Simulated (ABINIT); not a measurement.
Wanted: the native input for an ABINIT 10.8.3 (patched build) run.

| Item | Value |
| --- | --- |
| Task | equation of state |
| Functional | BLYP |
| Dispersion | D3 |
| Potentials or basis | JTH PAW PBE v2.0 |
| Cutoff | 463 eV |
| k mesh | 9 × 9 × 9 |
| Occupations | fermi-dirac, width 0.05 eV |
| Spin | no spin polarisation |
| Fine-grid cutoff | 925.187 eV |
| Exchange and correlation inside the PAW spheres | full angular mesh (pawxcdev 0, this build's default; the released program takes 1) |

Pb:

```
Pb
1.0
     0.00000    2.47502    2.47502
     2.47502    0.00000    2.47502
     2.47502    2.47502    0.00000
Pb
1
Direct
  0.00000 0.00000 0.00000
```

One way to write it, as run:

run.abi

```
# Datasets: one volume each
ndtset 7
getwfk -1
scalecart1 3*0.9795861087
scalecart2 3*0.9864848297
scalecart3 3*0.9932883884
scalecart4 3*1.0000000000
scalecart5 3*1.0066227096
scalecart6 3*1.0131594038
scalecart7 3*1.0196128224

# Pseudopotentials
pp_dirpath "./"
pseudos "Pb.GGA_PBE-JTH.xml"

# Structure
acell 6.6144323282 6.6144323282 6.6144323282
rprim
     0.0000000000     0.7071067812     0.7071067812
     0.7071067812     0.0000000000     0.7071067812
     0.7071067812     0.7071067812     0.0000000000
ntypat 1
znucl 82
natom 1
typat 1
xred
     0.0000000000     0.0000000000     0.0000000000

# Plane-wave basis
ecut 462.593566 eV
pawecutdg 34.0

# k points
kptopt 1
ngkpt 9 9 9
nshiftk 1
shiftk 0.0 0.0 0.0

# Exchange and correlation
ixc -106131
vdw_xc 6

# Bands and occupations
nband 11
occopt 3
tsmear 0.05 eV

# SCF cycle
nstep 100
tolvrs 1.0e-9

# Output
iomode 3
prtwf 1
prtden 0
prteig 0
prtebands 0
enunit 2
```

Potentials or basis: JTH PAW PBE v2.0.

The run is started by

```console
$ abinit run.abi > log 2>&1
```

Results of the run:

| Item | Value |
| --- | --- |
| Equilibrium volume | 32.27 Å³/atom (rough: see the caveat) |
| Bulk modulus | 33 GPa (rough) |

Caveat: the cutoff is too short for stress, so the log's stress isn't used; pressures at fixed basis lie under the slope of the energies; the fit is doubtful: noisy points or a state that changes with volume; the minimum lies near or beyond the end of the volumes run; the PAW data sets were made with another functional, which shifts forces and pressure a little.

Run time: 43 s on 1 thread of Intel(R) Xeon(R) 6975P-C (Granite Rapids), with other jobs on the host, peak memory 0.13 GiB.
